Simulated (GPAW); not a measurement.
## SiTe2 in GPAW: convergence with convergence criteria

Crystal: SiTe2.

```
Te Si
1.0
     3.80047    0.00000    0.00000
    -1.90024    3.29130    0.00000
     0.00000    0.00000    7.07909
Te Si
2 1
Direct
  0.66667 0.33333 0.22659
  0.33333 0.66667 0.77341
  0.00000 0.00000 0.00000
```

The cell comes from a database or a generator and needn't be the stable form of this composition.

| Property | Result |
| --- | --- |
| Program | GPAW 26.7.0 |
| Task | convergence study |
| Functional | LDA |
| Potentials or basis | the program's PAW data sets (release 1.2.1) made for this functional |
| Cutoff | 600 eV |
| Basis | pw |
| k mesh | 6 × 6 × 3 |
| Occupations | fermi-dirac, width 0.05 eV |
| Spin | no spin polarisation |

These are the settings of the first run; the series varies convergence criteria, with any setting tied to it.

Hardware: 1 thread of Arm Neoverse N1 (shared host).

Task: The values tried are density=0.001 energy=0.01 eigenstates=0.0001, default, density=1e-05 energy=1e-05, density=1e-05 forces=0.0001, density=1e-06 energy=1e-06 eigenstates=1e-10, loosest first. From which on does the largest force stay within 0.005 eV/Å of the tightest run that finished?

Result: From default on.

| convergence criteria | energy less the tightest run, at zero smearing (meV/atom) | largest force (eV/Å) | SCF cycles | CPU time (s) | peak memory (GiB) |
| --- | --- | --- | --- | --- | --- |
| density=0.001 energy=0.01 eigenstates=0.0001 | 0.00 | 0.055 | 7 | 18 | 0.17 |
| default | 0.00 | 0.046 | 8 | 24 | 0.17 |
| density=1e-05 energy=1e-05 | 0.00 | 0.046 | 10 | 26 | 0.17 |
| density=1e-05 forces=0.0001 | 0.00 | 0.046 | 11 | 27 | 0.17 |
| density=1e-06 energy=1e-06 eigenstates=1e-10 | 0.00 | 0.046 | 11 | 30 | 0.17 |

Against the tightest run, the energy stays within 1 meV/atom from density=0.001 energy=0.01 eigenstates=0.0001 on. The tightest run that finished is the yardstick and may itself not be fully converged.

Spin-orbit coupling is left out, which matters for the levels of Te.
